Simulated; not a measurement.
Runs of the program on GdRh. It takes space group Pm-3m (No. 221, cubic). The conventional cell has a = 3.435 Å, b = 3.435 Å, c = 3.435 Å, α = 90.00°, β = 90.00°, γ = 90.00°. Gd (site symmetry m-3m) has 8 Rh at 2.97 Å as nearest neighbours. Rh (site symmetry m-3m) has 8 Gd at 2.97 Å as nearest neighbours.

```tsv
spin	fixed moment (μB)	pressure (GPa)	moment (μB)
collinear, ferromagnetic start	7.6	(a)	7.60
collinear, ferromagnetic start	11.4	22.5	11.40
collinear, ferromagnetic start	15.2	57.5	15.20
collinear, ferromagnetic start	3.8	10.9	3.80
collinear, ferromagnetic start	1.9	3.5	1.90
collinear, program default start	0.0	-2.5	0.00
collinear, ferromagnetic start	9.5	(b)	9.50
collinear, ferromagnetic start	5.7	5.3	5.70
```

Alike in all rows: task single point; level PBE; potentials or basis built-in PAW; cell as given; k mesh 7 × 7 × 7; cutoff (eV) 420; smearing fermi-dirac 0.05 eV.

Problem. Fill in the values left out.

Solution. (a) 3.0; (b) 10.0.

Caveats: the total moment is fixed, so each spin has its own Fermi level; the thresholds are loose for stress; the starting moments weren't kept (some runs); the pressure on the cell as given is tens of GPa (some runs).

Cost: 8 timed runs behind this (PBE single point; inputs of 2 atoms) needed 2.4 to 13 s of wall time each (median 3.3 s), on 2 threads of Arm Neoverse V1. Launch command: `dft run input.yaml --threads 2 --pin off --max-ram 5632MiB --backend cpu --events-out ev --progress --plain --runs-dir out`. The hosts were shared with other jobs. The program was a development build.
